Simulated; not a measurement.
# GaAgS2 (Cc): equation of state

Aim: energy against volume of GaAgS2 in PBE, for its equilibrium volume and stiffness.

All numbers are computed with an electronic-structure code; they aren't measurements. Logs are shortened: lines on timing, memory, paths and dates and some standing lists are left out, and cuts for length are marked.

### Step 1. The structure

Symmetry: Cc, No. 9, monoclinic system. Conventional cell: a = 8.133 Å, b = 8.134 Å, c = 6.595 Å, α = 90.00°, β = 127.99°, γ = 90.00°. Ag (site symmetry 1) is surrounded by 4 S at 2.55 to 2.56 Å. Around Ga (site symmetry 1) lie 4 S at 2.29 Å. S (site symmetry 1) is surrounded by 2 Ga at 2.29 Å and 2 Ag at 2.55 to 2.56 Å. Around S (site symmetry 1) lie 2 Ga at 2.29 Å and 2 Ag at 2.55 Å.

The cell comes from a database or a generator and needn't be the stable form of this composition.

### Step 2. Single point, PBE, 20.20 Å³/atom (volume scaled by 0.94)

Contents of input.yaml:

```yaml
crystal:
  lattice:
    - [3.9834345701, -3.9840801712, 0.0]
    - [3.9834345701, 3.9840801712, 0.0]
    - [-3.9763612481, 0.0, 5.0911355679]
  atoms:
    - { symbol: Ag, position: [0.11816597, 0.87225144, 0.50603869] }
    - { symbol: Ag, position: [0.87225144, 0.11816597, 0.00603869] }
    - { symbol: Ga, position: [0.61873431, 0.36927671, 0.50626665] }
    - { symbol: Ga, position: [0.36927671, 0.61873431, 0.00626665] }
    - { symbol: S, position: [0.70397997, 0.99457452, 0.25485519] }
    - { symbol: S, position: [0.49608025, 0.28293683, 0.75783846] }
    - { symbol: S, position: [0.99457452, 0.70397997, 0.75485519] }
    - { symbol: S, position: [0.28293683, 0.49608025, 0.25783846] }
hamiltonian:
  xc: pbe
  pseudopotentials: { kind: paw }
kpoints:
  mp_grid: { grid: [5, 5, 5] }
scf:
  occupations: { method: fermi_dirac, width: 0.05 }
output:
  forces: true
  stress: true
  eigenvalues: true
  write_density: true
  write_potential: true
  elf: true
  volumetric_format: npy
```

Potentials or basis: built-in PAW.

Launch:

```console
$ dft run input.yaml --threads 4 --pin off --max-ram 10240MiB --backend cpu --events-out ev --progress --plain --runs-dir out
```

Output:

```text
Warning: RAYON_NUM_THREADS=4 ignored (pool sized by the plan → 4); use --threads N
Engine: dft, x86_64-unknown-linux-gnu
Pseudopotentials: kind: paw
Pseudopotential: Ag, paw, valence charge 19, recommended cutoff 420 eV (normal), Ag.paw
Pseudopotential: Ga, paw, valence charge 13, recommended cutoff 420 eV (normal), Ga.paw
Pseudopotential: S, paw, valence charge 6, recommended cutoff 420 eV (normal), S.paw
Functional definition: PBE
  parameter kappa = 0.804
  parameter beta = 0.06672455060314922
  exchange = pbe_x(kappa = kappa, mu = beta*pi^2/3)
  correlation = pbe_c(beta = beta)
Crystal: 8 atoms, lattice volume = 161.596 Å³
Basis set: ecut = 420 eV, 3165 PW (Γ), exchange–correlation on 80×80×90 points (8 copies of the dense FFT grid, shifted against one another)
Bands: 53, of which v1, the nominal top of the filled ones, is band 44 counted from 1 (43 counted from 0)
Symmetry: 2 space group operations
Space group: Cc (ITA 9), of the structure as read, at distance tolerance 5.4e-5 Å
k-points: 39 of 125 (time reversal used)
Non-local potential: Ag, projectors of the file, l = 0: 3, l = 1: 2, l = 2: 2, l = 3: 1
Non-local potential: Ga, projectors of the file, l = 0: 2, l = 1: 2, l = 2: 3, l = 3: 1
Non-local potential: S, projectors of the file, l = 0: 2, l = 1: 2, l = 2: 2
PAW form: soft (Blöchl's): semilocal exchange-correlation on the pseudo side does not see the compensation charge
PAW one-centre angular grid: Ag, 590 points (default); XC on 64 Gauss nodes
PAW one-centre angular grid: Ga, 590 points (default); XC on 64 Gauss nodes
PAW one-centre angular grid: S, 110 points (default); XC on 64 Gauss nodes
Initial density: superposition of atomic densities (neutral atoms: chi_scale 0, normalization atom), corrected by the library's trained network
Initial wavefunctions: pseudopotential atomic-orbital guess
Functional: x = pbe(κ = 0.804, μ = 0.2195149727645171), c = pbe(β = 0.06672455060314922)
SCF iter   1: F=—  HF=-26359.195331 eV  |F-HF|=—  |Δ(HF+E_count)|=         —  Δρ=6.43e-4  dr2=2.27e-4  ethr=1.77e-3  ⟨swp⟩=6.5  Hψ=7756  notcnv=0  defer=7
preconditioner: auto → Resta (q_TF=auto, 2.465 Å⁻¹)  ε∞=5.1  [insulator: Δε(μ)=1.330 eV  Ē_g=12.238 eV  σ=0.050 eV  W_gap=1.00  n_scr=34 (ndim 8)  ℏωp=24.8 eV  f_vac=0.031  D(μ)=0.00/eV (n_scr^D=0)  ε∞_Penn≈5.1]
SCF iter   2: F=—  HF=-26359.196264 eV  |F-HF|=—  |Δ(HF+E_count)|=   9.33e-4  Δρ=3.39e-4  dr2=8.13e-5  ethr=2.58e-7  ⟨swp⟩=3.0  Hψ=4846  notcnv=0  defer=33
SCF iter   3: F=—  HF=-26359.196570 eV  |F-HF|=—  |Δ(HF+E_count)|=   3.05e-4  Δρ=1.46e-4  dr2=1.41e-5  ethr=9.24e-8  ⟨swp⟩=2.0  Hψ=2777  notcnv=0  defer=33
SCF iter   4: F=—  HF=-26359.196651 eV  |F-HF|=—  |Δ(HF+E_count)|=   8.18e-5  Δρ=3.95e-5  dr2=1.78e-6  ethr=1.61e-8  ⟨swp⟩=2.0  Hψ=2981  notcnv=0  defer=33
SCF iter   5: F=—  HF=-26359.196653 eV  |F-HF|=—  |Δ(HF+E_count)|=   1.24e-6  Δρ=1.45e-5  dr2=2.75e-7  ethr=2.03e-9  ⟨swp⟩=2.0  Hψ=3560  notcnv=0  defer=33
SCF iter   6: F=-26359.196653 eV  HF=-26359.196653 eV  |F-HF|=6.47e-8  |Δ(HF+E_count)|=   5.28e-7  Δρ=6.37e-6  dr2=6.38e-8  ethr=1.14e-10  ⟨swp⟩=12.6  Hψ=14966  notcnv=0
SCF 1 converged in 6 iterations: F = -26359.196653 eV  dr2 = 6.38e-8
SCF converged after 6 iterations
Free energy (F): -26359.196653 eV
Harris-Foulkes:  -26359.196653 eV  (|F-HF|=6.47e-8)
Internal energy: -26359.196653 eV  (E = F + TS)
E sigma→0 (E₀):  -26359.196653 eV
Entropy (-TS):   -0.000000 eV (-0.000 meV/atom)
Fermi energy:    8.835904 eV
--- Per-component energies (eV) ---
  E_band       = -841.957699
  E_kinetic    = 1722.217994
  E_local      = -11059.955898  (includes V_loc(G=0)·N_el)
  E_nonlocal   = 1130.513992
  E_hartree    = 4989.305128
  E_xc         = -897.285072
  E_vxc        = -937.019983  (∫ρ·V_xc dr)
  E_paw        = -14190.212579  (= ΣΔE_a)
  E_vpaw       = -1676.316283  (= ΣTr[D̂ρ^β])
  E_aug_tail   = 0.000409  (compensation charges beyond the density's cutoff)
  E_ewald      = -8053.780628
  E_smearing   = -0.000000  (= −TS)
  E_closure    = -0.000000  (closes the sum)
  Σ components = -26359.196653   (vs F -26359.196653, Δ=0.00e0)
--- Forces (eV/Å), atoms counted from 1 ---
  atom   1  Ag    -0.00327752     0.00219336     0.00375100
  atom   2  Ag    -0.00327752    -0.00219336     0.00375100
  atom   3  Ga    -0.00086536     0.00406023     0.00200726
  atom   4  Ga    -0.00086536    -0.00406023     0.00200726
  atom   5  S      0.29165647    -0.28834959    -0.00497092
  atom   6  S     -0.28751229    -0.28580160    -0.00078714
  atom   7  S      0.29165647     0.28834959    -0.00497092
  atom   8  S     -0.28751229     0.28580160    -0.00078714
  max |Σ_I F_I| component: 2.59e-6 eV/Å
--- Stress (GPa, compression-positive) ---
        7.354429       0.000000       0.020211
        0.000000       7.375803       0.000000
        0.020211       0.000000       7.173104
  P = ⅓ Tr σ = 7.3011 GPa (73.011 kbar)
--- Band table (eV; the first three rows and the last of 39) ---
  k-point 0: bands = ["-82.4724", "-82.4723", "-46.0020", "-45.9999", "-45.9753", "-45.9747", "-45.9741", "-45.9736", "-6.9744", "-6.9739", "-6.9737", "-6.7268", "-6.7058", "-6.7058", "-6.6258", "-6.6178", "-6.6058", "-6.5908", "-6.0894", "-4.1092", "-4.1090", "-4.0319", "0.3269", "2.7168", "3.1863", "3.2665", "3.5078", "3.5105", "3.8337", "4.0847", "4.0867", "4.3100", "4.6984", "4.6990", "4.9711", "5.1440", "5.5908", "5.7732", "6.1729", "6.1732", "6.3823", "7.8726", "7.8730", "8.1508", "9.4832", "10.8290", "11.6545", "13.0238", "13.1817", "13.1839", "13.7284", "13.8097", "13.8163"]
  k-point 1: bands = ["-82.4724", "-82.4723", "-46.0018", "-46.0001", "-45.9753", "-45.9749", "-45.9739", "-45.9735", "-6.9749", "-6.9749", "-6.9616", "-6.7789", "-6.7020", "-6.7020", "-6.6289", "-6.6126", "-6.6107", "-6.5902", "-5.9073", "-4.2916", "-4.1230", "-4.1229", "0.5792", "2.2746", "3.4239", "3.4768", "3.5991", "3.6020", "3.7218", "4.1286", "4.1302", "4.5112", "4.5984", "4.5998", "4.8720", "5.1369", "5.5773", "5.6132", "6.4233", "6.4239", "6.6317", "7.5529", "7.5896", "7.5904", "10.4345", "11.1010", "11.8019", "12.1618", "12.4292", "12.4329", "13.3184", "14.1707", "14.2089"]
  k-point 2: bands = ["-82.4724", "-82.4723", "-46.0013", "-46.0006", "-45.9753", "-45.9752", "-45.9737", "-45.9735", "-6.9766", "-6.9766", "-6.9240", "-6.8615", "-6.6958", "-6.6958", "-6.6286", "-6.6222", "-6.6005", "-6.5929", "-5.4590", "-4.8652", "-4.1453", "-4.1452", "1.1216", "1.6976", "3.4691", "3.5286", "3.7919", "3.7938", "4.0245", "4.0280", "4.0624", "4.6796", "4.6804", "4.7017", "4.8668", "5.0218", "5.3090", "5.5462", "6.6734", "6.6751", "6.9479", "7.1200", "7.2367", "7.2378", "11.3732", "11.4769", "11.5133", "11.5133", "11.8658", "12.0685", "12.8064", "13.5366", "15.1265"]
  k-point 38: bands = ["-82.4724", "-82.4723", "-46.0011", "-46.0009", "-45.9748", "-45.9747", "-45.9741", "-45.9740", "-6.9871", "-6.9856", "-6.8957", "-6.8730", "-6.7175", "-6.7143", "-6.6142", "-6.6126", "-6.6031", "-6.6006", "-5.1229", "-4.9616", "-4.2670", "-4.2264", "1.2435", "1.4493", "2.9689", "3.0823", "3.8001", "3.9193", "4.0687", "4.0753", "4.2553", "4.3098", "4.4844", "4.5335", "5.1756", "5.1966", "5.6523", "5.7155", "6.4283", "6.7187", "7.1703", "7.2938", "7.5383", "7.6437", "10.7056", "10.9861", "12.2431", "12.3433", "13.1134", "13.3012", "14.0901", "14.1347", "14.4037"]
```

Wall time 18 s (4 threads of AMD EPYC 7R43 (Zen 3), shared host); peak memory 0.65 GiB.

What came out:

```
Free energy            : -26359.1967 eV
Pressure               : 7.3 GPa
Largest force          : 0.410 eV/Å
Band gap on the k mesh : 1.33 eV, direct
```

Caveat: odd divisions of the mesh miss points on the zone boundary, where band edges often lie, so the gap on the mesh can be too wide.

### Step 3. Single point, PBE, 20.63 Å³/atom (volume scaled by 0.96)

Changes to input.yaml since step 2:

```diff
@@ -2,5 +2,5 @@
   lattice:
-    - [3.9834345701, -3.9840801712, 0.0]
-    - [3.9834345701, 3.9840801712, 0.0]
-    - [-3.9763612481, 0.0, 5.0911355679]
+    - [4.0114878505, -4.0121379982, 0.0]
+    - [4.0114878505, 4.0121379982, 0.0]
+    - [-4.0043647148, 0.0, 5.1269898166]
   atoms:
```

Potentials or basis: built-in PAW.

Launch:

```console
$ dft run input.yaml --threads 4 --pin off --max-ram 10240MiB --backend cpu --events-out ev --progress --plain --runs-dir out
```

It took 19 s on 4 threads of AMD EPYC 7R43 (Zen 3), shared host; peak memory 0.65 GiB.

It converged, with:

```yaml
Free_energy: -26359.3322 eV
Pressure: 5.4 GPa
Largest_force: 0.338 eV/Å
Band_gap_on_the_k_mesh: 1.25 eV, direct
```

Caveat: odd divisions of the mesh miss points on the zone boundary, where band edges often lie, so the gap on the mesh can be too wide.

### Step 4. Single point, PBE, 21.06 Å³/atom (volume scaled by 0.98)

Changes to input.yaml since step 3:

```diff
@@ -2,5 +2,5 @@
   lattice:
-    - [4.0114878505, -4.0121379982, 0.0]
-    - [4.0114878505, 4.0121379982, 0.0]
-    - [-4.0043647148, 0.0, 5.1269898166]
+    - [4.0391541583, -4.0398087898, 0.0]
+    - [4.0391541583, 4.0398087898, 0.0]
+    - [-4.0319818959, 0.0, 5.1623494844]
   atoms:
@@ -25,5 +25 @@
   eigenvalues: true
-  write_density: true
-  write_potential: true
-  elf: true
-  volumetric_format: npy
```

Launch:

```console
$ dft run input.yaml --threads 4 --pin off --max-ram 10240MiB --backend cpu --events-out ev --progress --plain --runs-dir out
```

It took 12 s on 4 threads of AMD EPYC 7R43 (Zen 3), shared host; peak memory 0.63 GiB.

The run converged. Its results:

```yaml
Free_energy: -26359.4286 eV
Pressure: 3.6 GPa
Largest_force: 0.270 eV/Å
Band_gap_on_the_k_mesh: 1.16 eV, direct
```

Caveat: odd divisions of the mesh miss points on the zone boundary, where band edges often lie, so the gap on the mesh can be too wide.

[end of part 1 of 2]
